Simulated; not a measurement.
The system is HfSiSe.

```xyz
6
Lattice="3.6300 0.0000 0.0000 0.0000 3.6300 0.0000 0.0000 0.0000 8.3200" Properties=species:S:1:pos:R:3 pbc="T T T"
Hf    1.8150    0.0000    6.1651
Hf    0.0000    1.8150    2.1549
Se    1.8150    0.0000    3.2032
Se    0.0000    1.8150    5.1168
Si    1.8150    1.8150    0.0000
Si    0.0000    0.0000    0.0000
```

- Program: an electronic-structure code
- Task: relaxation of cell and atoms
- Functional: PBEsol
- Potentials or basis: built-in PAW
- Cutoff: 420 eV (not typed: the program's choice for these potentials)
- k mesh: 7 × 7 × 4
- Occupations: fermi-dirac, width 0.05 eV
- Spin: no spin polarisation

At the start: volume 18.27 Å³/atom.

Problem. Where does the relaxation end?

Solution. It ends after 6 steps and the volume is 17.57 Å³/atom (-3.8 %); space group P4/nmm (No. 129, to 0.05 Å).

The path:
| step | energy change (eV) | largest force (eV/Å) | volume (Å³) |
| --- | --- | --- | --- |
| 1 | 0.0000 | 0.3817 | 109.63 |
| 2 | -0.0868 | 0.1674 | 104.88 |
| 3 | -0.0881 | 0.1743 | 105.74 |
| 4 | -0.0925 | 0.0048 | 105.45 |
| 5 | -0.0925 | 0.0008 | 105.43 |
| 6 | -0.0917 | 0.0008 | 105.43 |

Final structure:
```yaml
crystal:
  lattice:
    - [3.58193, 0.00000, 0.00000]
    - [0.00000, 3.58193, 0.00000]
    - [0.00000, 0.00000, 8.21738]
  atoms:
    - { symbol: Hf, position: [0.50000, 0.00000, 0.74331] }
    - { symbol: Hf, position: [0.00000, 0.50000, 0.25669] }
    - { symbol: Se, position: [0.50000, 0.00000, 0.38023] }
    - { symbol: Se, position: [0.00000, 0.50000, 0.61977] }
    - { symbol: Si, position: [0.50000, 0.50000, 0.00000] }
    - { symbol: Si, position: [0.00000, 0.00000, 0.00000] }
```

Caveat: the plane-wave basis is chosen anew once the cell has moved, so the energies of steps on either side of that aren't comparable; the PAW data sets come from PBE, with cores solved anew for the run's functional, which leaves a small shift of forces and pressure.

The PBEsol cell relaxation behind this (6 atoms in its input) took 37 s on 2 threads of Intel Xeon 6975P-C (Granite Rapids), with a peak memory of 0.55 GiB. Command: `dft run input.yaml --threads 2 --pin off --max-ram 5632MiB --backend cpu --events-out ev --progress --plain --runs-dir out`. The host was shared with other jobs. The program was a development build.
